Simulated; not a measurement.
AlAs: equation of state with PBE

AlAs:

```
As Al
1.0
     0.00000    2.64846    2.64846
     2.64846    0.00000    2.64846
     2.64846    2.64846    0.00000
As Al
1 1
Direct
  0.00000 0.00000 0.00000
  0.50000 0.50000 0.50000
```

Measurements of this composition are mostly on another form, of space group No. 216.

* Program: an electronic-structure code
* Task: equation of state
* Functional: PBE
* Potentials or basis: built-in PAW
* Cutoff: 420 eV
* Density cutoff: 1680 eV
* k mesh: 9 × 9 × 9
* Occupations: fermi-dirac, width 0.05 eV
* Spin: no spin polarisation

| Item | Value |
| --- | --- |
| Equilibrium volume | 18.61 Å³/atom |
| Bulk modulus | 81 GPa |
| Pressure derivative of the bulk modulus | 4.7 |

Energy against volume, from the lowest point:
```
volume (Å³/atom)  energy (meV/atom)
          17.462              20.02
          17.834               8.77
          18.206               2.26
          18.577               0.00
          18.949               1.53
          19.320               6.44
          19.692              14.36
```

All runs of the series together: 5.7 s on 2 threads of Arm Neoverse V1 (shared host).
